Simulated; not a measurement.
Cu3Sn:

```
CELL_PARAMETERS angstrom
0.00000 3.08303 3.08303
3.08303 0.00000 3.08303
3.08303 3.08303 0.00000
ATOMIC_POSITIONS crystal
Sn 0.00000 0.00000 0.00000
Cu 0.25000 0.25000 0.25000
Cu 0.75000 0.75000 0.75000
Cu 0.50000 0.50000 0.50000
```

The cell comes from a database or a generator and needn't be the stable form of this composition.

Base run:

```yaml
Program: an electronic-structure code
Functional: PBEsol
Potentials_or_basis: all-electron LAPW, scalar-relativistic
Cutoff: 256 eV
Density_cutoff: 1025 eV
Basis_error_allowed: 0.002 eV/atom
k_mesh: 8 × 8 × 8
Occupations: fermi-dirac, width 0.05 eV
Spin: no spin polarisation
```

Its results: pressure -6.1 GPa.

The run is repeated on the same cell with these changes: functional from PBEsol to LDA. What comes out?

Pressure -10.2 GPa.

LDA binds more tightly than PBEsol, so the same cell stands under less pressure.

Not every run made on this cell is shown here.

Wall time of the runs with 4 atoms in the input: LDA band structure, 21 s; PBEsol band structure, 23 s. They ran on 2 threads of Arm Neoverse V1. The times give a sense of scale, and aren't a controlled comparison. The hosts were shared, so the times are rough. The program was a development build.
